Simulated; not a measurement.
Input and command of a calculation (plane waves; scalar-relativistic PAW potentials unless the input names others):

```yaml
crystal:
  lattice:
    - [1.09027186, 1.88840625, 0.0]
    - [0.00242966, -0.00140277, 3.58294089]
    - [3.2738218, -1.8901419, 0.00296165]
  atoms:
    - { symbol: In, position: [0.5, 0.4997904074, 0.1659570092] }
    - { symbol: Al, position: [1.0, 0.4991423419, 0.6664823546] }
    - { symbol: In, position: [0.5, 0.0022370402, 0.8276399935] }
    - { symbol: In, position: [0.0, 0.0002289498, 0.3390561172] }
    - { symbol: P, position: [0.5, 0.8792436379, 0.1648989326] }
    - { symbol: P, position: [1.0, 0.8535510531, 0.6687669108] }
    - { symbol: P, position: [0.5, 0.385526196, 0.8167034381] }
    - { symbol: P, position: [0.0, 0.3802843737, 0.3504952441] }
basis:
  ecutwfc: 420
kpoints:
  mp_grid: { grid: [10, 6, 6] }
hamiltonian:
  xc: pbe
scf:
  occupations: { method: gaussian, width: 0.01 }
  max_iter: 60
output:
  forces: true
  eigenvalues: true
  stress: true
```

```bash
dft run input.yaml --threads 1 --pin off --max-ram 2560MiB --backend cpu --events-out ev --progress --plain --runs-dir out
```

Abridged log:
```
Basis set: ecut = 420 eV, 581 PW (Γ), exchange–correlation on 30×48×54 points (8 copies of the dense FFT grid, shifted against one another)
Bands: 39, of which v1, the nominal top of the filled ones, is band 31 counted from 1 (30 counted from 0)
Symmetry: 2 space group operations
k-points: 120 of 360 (time reversal used)
SCF iter   1: F=—  HF=-19898.756383 eV  |F-HF|=—  |Δ(HF+E_count)|=         —  Δρ=1.00e0  dr2=4.75e2  ethr=1.77e-3  ⟨swp⟩=65.6  Hψ=133545  notcnv=0  defer=35
SCF iter   2: F=—  HF=-19801.853965 eV  |F-HF|=—  |Δ(HF+E_count)|=    9.69e1  Δρ=4.80e-1  dr2=8.31e1  ethr=1.77e-3  ⟨swp⟩=22.7  Hψ=46937  notcnv=0  defer=576
SCF iter   3: F=—  HF=-19777.858708 eV  |F-HF|=—  |Δ(HF+E_count)|=    2.40e1  Δρ=1.33e-1  dr2=4.07e0  ethr=1.77e-3  ⟨swp⟩=18.4  Hψ=36321  notcnv=0  defer=624
SCF iter   4: F=—  HF=-19776.274199 eV  |F-HF|=—  |Δ(HF+E_count)|=    1.58e0  Δρ=2.91e-2  dr2=1.31e-1  ethr=1.77e-3  ⟨swp⟩=13.5  Hψ=22554  notcnv=0  defer=553
SCF iter   5: F=—  HF=-19776.249353 eV  |F-HF|=—  |Δ(HF+E_count)|=   2.48e-2  Δρ=9.34e-3  dr2=1.40e-2  ethr=2.11e-4  ⟨swp⟩=11.3  Hψ=21507  notcnv=0  defer=479
SCF iter   6: F=—  HF=-19776.246654 eV  |F-HF|=—  |Δ(HF+E_count)|=   2.70e-3  Δρ=1.76e-3  dr2=4.82e-4  ethr=2.25e-5  ⟨swp⟩=12.8  Hψ=20964  notcnv=0  defer=398
SCF iter   7: F=—  HF=-19776.246901 eV  |F-HF|=—  |Δ(HF+E_count)|=   2.47e-4  Δρ=4.32e-4  dr2=4.59e-5  ethr=7.77e-7  ⟨swp⟩=10.8  Hψ=28136  notcnv=0  defer=335
SCF iter   8: F=—  HF=-19776.246817 eV  |F-HF|=—  |Δ(HF+E_count)|=   8.36e-5  Δρ=1.11e-4  dr2=2.48e-6  ethr=7.40e-8  ⟨swp⟩=8.2  Hψ=22278  notcnv=0  defer=309
SCF iter   9: F=—  HF=-19776.246818 eV  |F-HF|=—  |Δ(HF+E_count)|=   1.25e-6  Δρ=2.34e-5  dr2=1.30e-7  ethr=4.00e-9  ⟨swp⟩=9.7  Hψ=26273  notcnv=0  defer=301
SCF iter  10: F=-19776.246818 eV  HF=-19776.246818 eV  |F-HF|=2.59e-9  |Δ(HF+E_count)|=   6.10e-8  Δρ=4.36e-6  dr2=2.81e-9  ethr=1.61e-10  ⟨swp⟩=98.2  Hψ=161936  notcnv=0
Error: refused after 10 iterations: one_centre_occupation = 2.52e0 (threshold 2.00e0); read on the Al atom at site 1 (counted from 0), in its partial waves of l = 2. The loop had accepted its state. The figure is how many electrons the atom's PAW partial-wave expansion lays in one spin orbital inside its sphere. Of a state that the partial waves describe, at an atom whose sphere does not reach far into another's, it is at most what a level can hold: about one, and more with the corrected tetrahedra; the threshold leaves room over one. Most likely the run has filled a ghost state, a level that  ...
```

Task: The run was meant for a cell not far from equilibrium. What should be changed?

Result: The fault is a lattice far too small (lattice vectors times 0.529). Setting it back cures it. The SCF loop closed, but the program refused the state that it reached. A reference run of the cell with lattice vectors 2.0603 3.5686 0.0000; 0.0046 -0.0027 6.7708; 6.1866 -3.5719 0.0056 Å and the atoms in their places converged, and the end of its own relaxation has pressure -0.03 GPa, largest force 0.008 eV/Å, gap on the mesh 0.98 eV.

Time: 76 s on 1 thread of Intel(R) Xeon(R) Platinum 8259CL CPU @ 2.50GHz (Skylake/Cascade Lake), on a shared host, peak memory 0.42 GiB.